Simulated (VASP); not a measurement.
# GaS (P6_3/mmc) in VASP: settings compared

The runs below take GaS through single point, with HSE06, PBE0, B3LYP.

All numbers are computed with VASP 6.6.1; they aren't measurements. Logs are shortened: lines on timing, memory, paths and dates and some standing lists are left out, and cuts for length are marked.

**What was measured.**

From “Vapor-liquid-solid growth of highly-mismatched semiconductor nanowires with high-fidelity van der Waals layer stacking”, 2022, arxiv:2211.03366, for a bulk crystal of GaS at 77 K: band gap 2.59 eV (indirect).

How close the calculation comes is told below.

## Step 1: The cell of the first run

It takes space group P6_3/mmc (No. 194, hexagonal). Conventional cell: a = 3.585 Å, b = 3.585 Å, c = 15.500 Å, α = 90.00°, β = 90.00°, γ = 120.00°. Within 3.1 Å of Ga (site symmetry 3m) lie 3 S at 2.33 Å and 1 Ga at 2.43 Å. Within 3.1 Å of S (site symmetry 3m) lie 3 Ga at 2.33 Å.

## Step 2: Single point, HSE06

POSCAR reads:

```
GaS
1.0
    3.5850000000      0.0000000000      0.0000000000
   -1.7925000000      3.1047010726      0.0000000000
    0.0000000000      0.0000000000     15.5000000000
Ga S
4 4
Direct
    0.3333333333      0.6666666667      0.1715272257
    0.6666666667      0.3333333333      0.6715272257
    0.3333333333      0.6666666667      0.3284727743
    0.6666666667      0.3333333333      0.8284727743
    0.3333333333      0.6666666667      0.6021636908
    0.6666666667      0.3333333333      0.1021636908
    0.3333333333      0.6666666667      0.8978363092
    0.6666666667      0.3333333333      0.3978363092
```

INCAR.step1 reads:

```
SYSTEM = GaS
ALGO     = Normal         ! electronic algorithm
EDIFF    = 1E-5           ! SCF threshold, eV
ENCUT    = 400            ! plane-wave cutoff, eV
GGA      = PE             ! functional
GGA_COMPAT= .FALSE.      
ISIF     = 2              ! what is computed and relaxed
ISMEAR   = 0              ! smearing method
LASPH    = .TRUE.         ! aspherical terms in the spheres
LCHARG   = .FALSE.        ! write CHGCAR
LREAL    = .FALSE.        ! projectors in reciprocal space
LUSENCCL = .FALSE.      
LWAVE    = .TRUE.         ! write WAVECAR
NBANDS   = 48             ! bands
NELM     = 120            ! most SCF steps
PREC     = Accurate       ! precision mode
SIGMA    = 0.02           ! smearing width, eV
```

INCAR.step2 reads:

```
SYSTEM = GaS
ALGO     = Normal         ! electronic algorithm
EDIFF    = 1E-6           ! SCF threshold, eV
ENCUT    = 400            ! plane-wave cutoff, eV
GGA      = PE             ! functional
GGA_COMPAT= .FALSE.      
HFSCREEN = 0.2079         ! screening, 1/A
ISIF     = 2              ! what is computed and relaxed
ISMEAR   = 0              ! smearing method
ISTART   = 1            
LASPH    = .TRUE.         ! aspherical terms in the spheres
LCHARG   = .FALSE.        ! write CHGCAR
LHFCALC  = .TRUE.         ! exact exchange
LREAL    = .FALSE.        ! projectors in reciprocal space
LUSENCCL = .FALSE.      
LWAVE    = .FALSE.        ! write WAVECAR
NBANDS   = 48             ! bands
NELM     = 120            ! most SCF steps
PREC     = Accurate       ! precision mode
PRECFOCK = Normal       
SIGMA    = 0.02           ! smearing width, eV
```

KPOINTS reads:

```
k-points
0
G
  6 6 1
  0 0 0
```

Potentials or basis: VASP PAW PBE potentials, release 64 (Ga_d, S).

The run is started by

```sh
$ cat potpaw_PBE.64/Ga_d/POTCAR potpaw_PBE.64/S/POTCAR > POTCAR
$ cp INCAR.step1 INCAR
$ mpirun -np 1 vasp_std > vasp.out
$ cp INCAR.step2 INCAR
$ mpirun -np 1 vasp_std > vasp.out
```

OUTCAR:

```text
SYSTEM = GaS
   EDIFF = 1E-6
   ENCUT = 400
   GGA = PE
   HFSCREEN = 0.2079
   ISIF = 2
   ISMEAR = 0
   ISTART = 1
   LASPH = .TRUE.
   LHFCALC = .TRUE.
   LREAL = .FALSE.
   NELM = 120
   PREC = Accurate
   PRECFOCK = Normal

 ion  position               nearest neighbor table
   1  0.333  0.667  0.172-   6 2.33   6 2.33   6 2.33   3 2.43
   2  0.667  0.333  0.672-   5 2.33   5 2.33   5 2.33   4 2.43
   3  0.333  0.667  0.328-   8 2.33   8 2.33   8 2.33   1 2.43
   4  0.667  0.333  0.828-   7 2.33   7 2.33   7 2.33   2 2.43
   5  0.333  0.667  0.602-   2 2.33   2 2.33   2 2.33
   6  0.667  0.333  0.102-   1 2.33   1 2.33   1 2.33
   7  0.333  0.667  0.898-   4 2.33   4 2.33   4 2.33
   8  0.667  0.333  0.398-   3 2.33   3 2.33   3 2.33

  LATTYP: Found a hexagonal cell.
 ALAT       =     3.5850000000
 C/A-ratio  =     4.3235704324

  Lattice vectors:

 A1 = (   3.5850000000,   0.0000000000,   0.0000000000)
 A2 = (  -1.7925000000,   3.1047010726,   0.0000000000)
 A3 = (   0.0000000000,   0.0000000000,  15.5000000000)

Analysis of symmetry for initial positions (statically):
=====================================================================
 Subroutine PRICEL returns:
 Original cell was already a primitive cell.

 Routine SETGRP: Setting up the symmetry group for a
 hexagonal supercell.

 Subroutine GETGRP returns: Found 24 space group operations
 (whereof 12 operations were pure point group operations)
 out of a pool of 24 trial point group operations.

The static configuration has the point symmetry D_3d.
 The point group associated with its full space group is D_6h.

Analysis of symmetry for dynamics (positions and initial velocities):
=====================================================================
 Subroutine PRICEL returns:
 Original cell was already a primitive cell.

 Routine SETGRP: Setting up the symmetry group for a
 hexagonal supercell.

 Subroutine GETGRP returns: Found 24 space group operations
 (whereof 12 operations were pure point group operations)
 out of a pool of 24 trial point group operations.

The dynamic configuration has the point symmetry D_3d.
 The point group associated with its full space group is D_6h.

 Subroutine INISYM returns: Found 24 space group operations
 (whereof 12 operations are pure point group operations),
 and found     1 'primitive' translations

----------------------------------------------------------------------------------------

                                     Primitive cell

  volume of cell :     172.5205

  direct lattice vectors                    reciprocal lattice vectors
     3.585000000  0.000000000  0.000000000     0.278940028  0.161046100 -0.000000000
    -1.792500000  3.104701073  0.000000000     0.000000000  0.322092200  0.000000000
     0.000000000  0.000000000 15.500000000     0.000000000 -0.000000000  0.064516129

  length of vectors
     3.585000000  3.585000000 15.500000000     0.322092200  0.322092200  0.064516129

  position of ions in fractional coordinates (direct lattice)
     0.333333333  0.666666667  0.171527226
     0.666666667  0.333333333  0.671527226
     0.333333333  0.666666667  0.328472774
     0.666666667  0.333333333  0.828472774
     0.333333333  0.666666667  0.602163691
     0.666666667  0.333333333  0.102163691
     0.333333333  0.666666667  0.897836309
     0.666666667  0.333333333  0.397836309

  ion indices of the primitive-cell ions
   primitive index   ion index
                 1           1
                 2           2
                 3           3
                 4           4
                 5           5
                 6           6
                 7           7
                 8           8

----------------------------------------------------------------------------------------

 KPOINTS: k-points

Automatic generation of k-mesh.
 Grid dimensions read from file:
 generate k-points for:    6    6    1

 Generating k-lattice:

  Cartesian coordinates                     Fractional coordinates (reciprocal lattice)
[... 55 lines left out ...]
      6     -13.8965      2.00000
[... 40 lines left out ...]
     47      10.3307      0.00000
     48      10.3313      0.00000

 k-point     2 :       0.1667    0.0000    0.0000
  band No.  band energies     occupation
      1     -14.0120      2.00000
      2     -14.0114      2.00000
      3     -13.9360      2.00000
      4     -13.9337      2.00000
      5     -13.9007      2.00000
      6     -13.8976      2.00000
[... 40 lines left out ...]
     47       9.6107      0.00000
     48       9.9297      0.00000

 k-point     3 :       0.3333    0.0000    0.0000
  band No.  band energies     occupation
      1     -14.0706      2.00000
      2     -14.0679      2.00000
      3     -13.9872      2.00000
      4     -13.9835      2.00000
      5     -13.9507      2.00000
      6     -13.9495      2.00000
[... 40 lines left out ...]
     47       9.6924      0.00000
     48       9.9574      0.00000

 k-point     4 :       0.5000    0.0000    0.0000
  band No.  band energies     occupation
      1     -14.1028      2.00000
      2     -14.1012      2.00000
      3     -14.0210      2.00000
      4     -14.0187      2.00000
      5     -13.9476      2.00000
      6     -13.9469      2.00000
[... 40 lines left out ...]
     47       9.5456      0.00000
     48       9.9185      0.00000

 k-point     5 :       0.1667    0.1667    0.0000
  band No.  band energies     occupation
      1     -14.0494      2.00000
      2     -14.0468      2.00000
      3     -13.9650      2.00000
      4     -13.9611      2.00000
      5     -13.9517      2.00000
      6     -13.9503      2.00000
[... 40 lines left out ...]
     47       9.8821      0.00000
     48       9.9745      0.00000

 k-point     6 :       0.3333    0.1667    0.0000
  band No.  band energies     occupation
      1     -14.0918      2.00000
      2     -14.0899      2.00000
      3     -14.0141      2.00000
      4     -14.0117      2.00000
      5     -13.9482      2.00000
      6     -13.9475      2.00000
[... 40 lines left out ...]
     47       9.4835      0.00000
     48       9.8539      0.00000

 k-point     7 :       0.3333    0.3333    0.0000
  band No.  band energies     occupation
      1     -14.0951      2.00000
      2     -14.0951      2.00000
      3     -14.0219      2.00000
      4     -14.0219      2.00000
      5     -13.9462      2.00000
      6     -13.9462      2.00000
[... 40 lines left out ...]
     47      11.4107      0.00000
     48      11.4107      0.00000

------------------------ aborting loop because EDIFF is reached ----------------------------------------

  FORCE on cell =-STRESS in cart. coord.  units (eV):
  Direction    XX          YY          ZZ          XY          YZ          ZX
  --------------------------------------------------------------------------------------
  -------------------------------------------------------------------------------------
  Total        0.3484064      0.3484064      1.5280010      0.0000000      0.0000000      0.0000000
  in kB        3.2356096      3.2356096     14.1903652      0.0000000      0.0000000      0.0000000
  external PRESSURE =       6.8871948 kB  Pullay stress =       0.0000000 kB

 VOLUME and BASIS-vectors are now :
 -----------------------------------------------------------------------------
  energy-cutoff  :      400.00
  volume of cell :      172.52
      direct lattice vectors                 reciprocal lattice vectors
     3.585000000  0.000000000  0.000000000     0.278940028  0.161046100 -0.000000000
    -1.792500000  3.104701073  0.000000000     0.000000000  0.322092200  0.000000000
     0.000000000  0.000000000 15.500000000     0.000000000 -0.000000000  0.064516129

 POSITION                                       TOTAL-FORCE (eV/Angst)
 -----------------------------------------------------------------------------------
     -0.00000      2.06980      2.65867         0.000000     -0.000000     -0.208844
      1.79250      1.03490     10.40867        -0.000000     -0.000000     -0.208844
     -0.00000      2.06980      5.09133         0.000000      0.000000      0.208844
      1.79250      1.03490     12.84133        -0.000000      0.000000      0.208844
     -0.00000      2.06980      9.33354         0.000000     -0.000000      0.143021
      1.79250      1.03490      1.58354        -0.000000      0.000000      0.143021
     -0.00000      2.06980     13.91646         0.000000     -0.000000     -0.143021
      1.79250      1.03490      6.16646        -0.000000      0.000000     -0.143021
 -----------------------------------------------------------------------------------
    total drift:                                0.000004     -0.000004     -0.000000

  FREE ENERGIE OF THE ION-ELECTRON SYSTEM (eV)
  ---------------------------------------------------
  free  energy   TOTEN  =       -40.0839038059 eV

  energy  without entropy=      -40.0839038059  energy(sigma->0) =      -40.08390381
```

Run time: 4.6 min. Hardware: 1 × NVIDIA H100 80GB with 1 thread of AMD EPYC 7R13 (Zen 3), shared host; peak memory 1.3 GiB.

What came out:

```yaml
Free_energy: -40.0839 eV
Pressure: 0.7 GPa
Largest_force: 0.209 eV/Å
Band_gap_on_the_k_mesh: 2.31 eV (least direct gap 2.73 eV)
```

Forces on the atoms (eV/Å):
```
Ga   0.000  0.000 -0.209
Ga   0.000  0.000 -0.209
Ga   0.000  0.000  0.209
Ga   0.000  0.000  0.209
S    0.000  0.000  0.143
S    0.000  0.000  0.143
S    0.000  0.000 -0.143
S    0.000  0.000 -0.143
```

Levels at points of the mesh, in eV from the valence-band top:
```
           k point  band 36  band 37  band 38  band 39  band 40  band 41
(0.00, 0.00, 0.00)    -1.56    -1.44     0.00     2.73     3.37     3.84
(0.50, 0.00, 0.00)    -2.62    -2.29    -1.77     2.31     2.74     2.80
```

Caveat: the PAW data sets were made with another functional, which shifts forces and pressure a little; this functional lacks dispersion, which binds layers or chains, so the pressure and a relaxed spacing across them are unreliable.

## Step 3: Single point, PBE0

POSCAR is that of step 2.

INCAR.step1 reads:

```
  PREC = Accurate
  ENCUT = 400
  EDIFF = 1E-5
  ISMEAR = 0
  SIGMA = 0.02
  LREAL = False
  LASPH = True
  NELM = 120
  ALGO = Normal
  ISIF = 2
  LWAVE = True
  GGA = PE
  NBANDS = 48
  GGA_COMPAT = False
  LUSENCCL = False
```

INCAR.step2 reads:

```
  PREC = Accurate
  ENCUT = 400
  EDIFF = 1E-6
  ISMEAR = 0
  SIGMA = 0.02
  LREAL = False
  LASPH = True
  NELM = 120
  ALGO = Normal
  ISIF = 2
  LWAVE = False
  LCHARG = True
  GGA = PE
  LHFCALC = True
  AEXX = 0.25
  PRECFOCK = Normal
  LELF = True
  LVHAR = True
  ISTART = 1
  NBANDS = 48
  GGA_COMPAT = False
  LUSENCCL = False
```

KPOINTS reads:

```
Automatic mesh
0
Gamma
  6 6 1
```

Potentials or basis: VASP PAW PBE potentials, release 64 (Ga_d, S).

The run is started by

```sh
$ cat potpaw_PBE.64/Ga_d/POTCAR potpaw_PBE.64/S/POTCAR > POTCAR
$ cp INCAR.step1 INCAR
$ mpirun -np 1 vasp_std > vasp.out
$ cp INCAR.step2 INCAR
$ mpirun -np 1 vasp_std > vasp.out
```

It took 4.4 min on 1 × NVIDIA H100 80GB with 1 thread of AMD EPYC 7R13 (Zen 3), shared host; peak memory 1.2 GiB.

Results (log left out):

```yaml
Free_energy: -43.4837 eV
Pressure: 0.5 GPa
Largest_force: 0.219 eV/Å
Band_gap_on_the_k_mesh: 3.03 eV (least direct gap 3.44 eV)
```

Forces on the atoms (eV/Å):
```
Ga   0.000  0.000 -0.219
Ga   0.000  0.000 -0.219
Ga   0.000  0.000  0.219
Ga   0.000  0.000  0.219
S    0.000  0.000  0.154
S    0.000  0.000  0.154
S    0.000  0.000 -0.154
S    0.000  0.000 -0.154
```

Stress tensor (GPa, compression positive):
```
0.11 0.00 0.00
0.00 0.11 0.00
0.00 0.00 1.23
```

Levels at points of the mesh, in eV from the valence-band top:
| k point | band 35 | band 36 | band 37 | band 38 | band 39 | band 40 | band 41 | band 42 |
| --- | --- | --- | --- | --- | --- | --- | --- | --- |
| (0.00, 0.00, 0.00) | -1.55 | -1.55 | -1.47 | 0.00 | 3.44 | 4.09 | 4.56 | 4.77 |
| (0.50, 0.00, 0.00) | -2.84 | -2.64 | -2.32 | -1.78 | 3.03 | 3.46 | 3.52 | 4.13 |

Caveat: the PAW data sets were made with another functional, which shifts forces and pressure a little; this functional lacks dispersion, which binds layers or chains, so the pressure and a relaxed spacing across them are unreliable.

## Step 4: Single point, B3LYP

POSCAR is that of step 3.

INCAR.step1 reads:

```
ALGO     = Normal         # electronic algorithm
EDIFF    = 1E-5           # SCF threshold, eV
ENCUT    = 400            # plane-wave cutoff, eV
GGA      = PE             # functional
GGA_COMPAT= False        
ISIF     = 2              # what is computed and relaxed
ISMEAR   = 0              # smearing method
LASPH    = True           # aspherical terms in the spheres
LCHARG   = False          # write CHGCAR
LREAL    = False          # projectors in reciprocal space
LUSENCCL = False        
LWAVE    = True           # write WAVECAR
NBANDS   = 48             # bands
NELM     = 120            # most SCF steps
PREC     = Accurate       # precision mode
SIGMA    = 0.02           # smearing width, eV
```

INCAR.step2 reads:

```
AEXX     = 0.2            # exact-exchange fraction
AGGAC    = 0.81         
AGGAX    = 0.72         
ALDAC    = 0.19         
ALGO     = Normal         # electronic algorithm
EDIFF    = 1E-6           # SCF threshold, eV
ENCUT    = 400            # plane-wave cutoff, eV
GGA      = B3             # functional
GGA_COMPAT= False        
ISIF     = 2              # what is computed and relaxed
ISMEAR   = 0              # smearing method
ISTART   = 1            
LASPH    = True           # aspherical terms in the spheres
LCHARG   = False          # write CHGCAR
LHFCALC  = True           # exact exchange
LREAL    = False          # projectors in reciprocal space
LUSENCCL = False        
LWAVE    = False          # write WAVECAR
NBANDS   = 48             # bands
NELM     = 120            # most SCF steps
PREC     = Accurate       # precision mode
PRECFOCK = Normal       
SIGMA    = 0.02           # smearing width, eV
```

KPOINTS reads:

```
k-points
0
Gamma
  6 6 1
```

The run is started by

```sh
$ cat potpaw_PBE.64/Ga_d/POTCAR potpaw_PBE.64/S/POTCAR > POTCAR
$ cp INCAR.step1 INCAR
$ mpirun -np 1 vasp_std > vasp.out
$ cp INCAR.step2 INCAR
$ mpirun -np 1 vasp_std > vasp.out
```

Wall time 4 min (1 × NVIDIA H100 80GB with 1 thread of AMD EPYC 7R13 (Zen 3), shared host); peak memory 1.3 GiB.

It converged, with:

* Free energy: -37.4182 eV
* Pressure: 3.8 GPa
* Largest force: 0.136 eV/Å
* Band gap on the k mesh: 2.87 eV (least direct gap 3.03 eV)

Forces in eV/Å, atoms in the order of the input:
```
Ga   0.000  0.000 -0.136
Ga   0.000  0.000 -0.136
Ga   0.000  0.000  0.136
Ga   0.000  0.000  0.136
S    0.000  0.000 -0.012
S    0.000  0.000 -0.012
S    0.000  0.000  0.012
S    0.000  0.000  0.012
```

Stress tensor (GPa, compression positive):
```
4.01 0.00 0.00
0.00 4.01 0.00
0.00 0.00 3.36
```

Levels at points of the mesh, in eV from the valence-band top:
| k point | band 35 | band 36 | band 37 | band 38 | band 39 | band 40 | band 41 | band 42 |
| --- | --- | --- | --- | --- | --- | --- | --- | --- |
| (0.00, 0.00, 0.00) | -1.52 | -1.52 | -1.45 | 0.00 | 3.03 | 3.70 | 4.28 | 4.48 |
| (0.50, 0.00, 0.00) | -2.76 | -2.54 | -2.28 | -1.76 | 2.87 | 3.08 | 3.36 | 3.77 |

Caveat: the cell stands under pressure; the PAW data sets were made with another functional, which shifts forces and pressure a little; this functional lacks dispersion, which binds layers or chains, so the pressure and a relaxed spacing across them are unreliable.

## Step 5: The runs side by side

| level | share of exact exchange | screening parameter | gap on the mesh (eV) | pressure (GPa) | largest force (eV/Å) |
| --- | --- | --- | --- | --- | --- |
| HSE06 | 0.25 | 0.2079 1/Å | 2.31 | 0.7 | 0.21 |
| PBE0 | 0.25 | - | 3.03 | 0.5 | 0.22 |
| B3LYP | 0.2 | - | 2.87 | 3.8 | 0.14 |

Alike in all rows: task single point; potentials or basis VASP PAW PBE potentials, release 64 (Ga_d, S); no spin polarisation; cell as given; k mesh 6 × 6 × 1; cutoff (eV) 400; smearing gaussian 0.02 eV.

On the cell as given the gap runs from 2.31 eV (HSE06) to 3.03 eV (PBE0). The pressure there spans 0.5 GPa (PBE0) to 3.8 GPa (B3LYP); a positive pressure means that this level wants a larger cell, a negative one a smaller.

Caveats: the PAW data sets were made with another functional, which shifts forces and pressure a little; this functional lacks dispersion, which binds layers or chains, so the pressure and a relaxed spacing across them are unreliable; the cell stands under pressure (at least some runs).

Absolute energies hang on the potentials; compare differences alone.

## Step 6: Comparison with measurements

Step 2. Against the measured gap of GaS, 2.59 eV (indirect; 77 K; quoted in “Vapor-liquid-solid growth of highly-mismatched semiconductor nanowires with high-fidelity van der Waals layer stacking”, 2022, arxiv:2211.03366), the calculated 2.31 eV is off by -0.28 eV. 2 values of this kind are on record (2.53 to 2.59 eV); this one was drawn at random. Spin-orbit coupling on Ga is left out. The value is that of HSE06 on a finite k mesh, which can miss the band edges, without temperature or zero-point motion.

Step 3. Against the measured gap of GaS, 2.59 eV (indirect; 77 K; quoted in “Vapor-liquid-solid growth of highly-mismatched semiconductor nanowires with high-fidelity van der Waals layer stacking”, 2022, arxiv:2211.03366), the calculated 3.03 eV is off by +0.44 eV. 2 values of this kind are on record (2.53 to 2.59 eV); this one was drawn at random. Spin-orbit coupling on Ga is left out. The value is that of PBE0 on a finite k mesh, which can miss the band edges, without temperature or zero-point motion.
